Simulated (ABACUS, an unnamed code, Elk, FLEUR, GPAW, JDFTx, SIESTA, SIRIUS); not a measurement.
## One calculation of SnSe, 9 ways

```xyz
2
Lattice="0.0000 3.0100 3.0100 3.0100 0.0000 3.0100 3.0100 3.0100 0.0000" Properties=species:S:1:pos:R:3 pbc="T T T"
Sn    0.0000    0.0000    0.0000
Se    3.0100    3.0100    3.0100
```

Measurements of this composition are mostly on another form, of space group No. 62.

Alike in all runs: task equation of state; functional PBEsol; k mesh 8 × 8 × 8; occupations fermi-dirac, width 0.05 eV; no spin polarisation; no spin-orbit coupling.

```csv
program and potentials,plane-wave cutoff (eV),notes,equilibrium volume (Å³/atom),bulk modulus (GPa)
"ABACUS, PseudoDojo NC SR 0.4.1 PBEsol standard, plane waves",1184,-,26.29,56.3
"JDFTx, PseudoDojo-SR-PBEsol-0.4.1-standard with smoothed tails",1170,-,26.29,56.3
"FLEUR, all-electron, FLAPW",-,-,26.28,56.0
"SIRIUS, PseudoDojo 0.4.1 PBEsol standard (scalar relativistic)",1177,-,26.29,56.3
"unnamed code, all-electron LAPW, scalar-relativistic",-,-,26.27,56.2
"GPAW, PAW data sets generated for this functional",600,-,26.19,56.5
"SIESTA, files PseudoDojo sr-pbesol-0.4.1-standard, DZP (energy shift 0.003 Ry; two zetas on semicore shells)",-,atomic basis,27.14,57.4
"SIRIUS, all-electron FP-LAPW, apw+lo standard",-,-,?,?
"Elk, all-electron APW+lo, large basis",-,-,26.27,56.1
```

Task: Estimate from the other rows what the run with SIRIUS, all-electron FP-LAPW, apw+lo standard gave.

Result: Equilibrium volume 26.26 Å³/atom; bulk modulus 56.5 GPa. The other rows, which needn't bracket it: equilibrium volume 26.19 to 27.14; bulk modulus 56.0 to 57.4.

Run times: PBEsol equation of state in the unnamed code, 59 s on one thread. The times give a sense of scale. The hosts were shared with other jobs. The unnamed code was a development build.
